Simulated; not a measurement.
Runs of the program on SnS. The structure is cubic, space group F-43m (No. 216). Conventional cell: a = 6.530 Å, b = 6.530 Å, c = 6.530 Å, α = 90.00°, β = 90.00°, γ = 90.00°. Sn (site symmetry -43m) is surrounded by 4 S at 2.83 Å. S (site symmetry -43m) has 4 Sn at 2.83 Å as nearest neighbours. Measurements of this composition are mostly on another form, of space group No. 62.

| task | level | potentials or basis | k mesh | cutoff (eV) | basis error allowed | gap on the mesh (eV) | pressure (GPa) |
| --- | --- | --- | --- | --- | --- | --- | --- |
| band structure | PBEsol | all-electron LAPW, scalar-relativistic | 7 × 7 × 7 | 191 | 0.001 eV/atom | 0.32 | -1.8 |
| single point | PBE0 | all-electron PAW datasets made for the crystal | 4 × 4 × 4 | 270 | - | (c) | -0.7 |
| band structure | LDA | all-electron LAPW, scalar-relativistic | 7 × 7 × 7 | 192 | 0.001 eV/atom | (b) | -2.9 |
| single point | HSE06 | all-electron PAW datasets made for the crystal | 4 × 4 × 4 | 270 | - | (a) | -0.7 |
| band structure | r2SCAN | all-electron LAPW, scalar-relativistic | 7 × 7 × 7 | 191 | 0.001 eV/atom | 0.45 | -0.9 |

Alike in all rows: no spin polarisation; cell as given; smearing fermi-dirac 0.05 eV.

Estimate the missing entries.

(a) 0.56; (b) 0.28; (c) 1.18.

Caveats: spin-orbit coupling is left out, which moves the levels of the heavy elements; the mesh misses the band edges, which the band path finds closer together (some runs).

A k mesh can miss the band edges, and the runs leave out spin-orbit coupling on Sn.

The runs don't all hold the same shells in valence.

Runs at the PBE level aren't shown here.

Wall times with 2 atoms in the input: LDA band structure, 58 s; PBEsol band structure, 67 s; r2SCAN band structure, 81 s; HSE06 single point, 2.3 min; PBE0 single point, 3.6 min. They ran on one thread of Intel Xeon at 2.5 GHz (Skylake/Cascade Lake). Launch command: `dft run input.yaml --threads 1 --pin off --max-ram 3072MiB --backend cpu --events-out ev --progress --plain --runs-dir out`. This isn't a like-for-like benchmark. The hosts were shared, and the program was a development build.
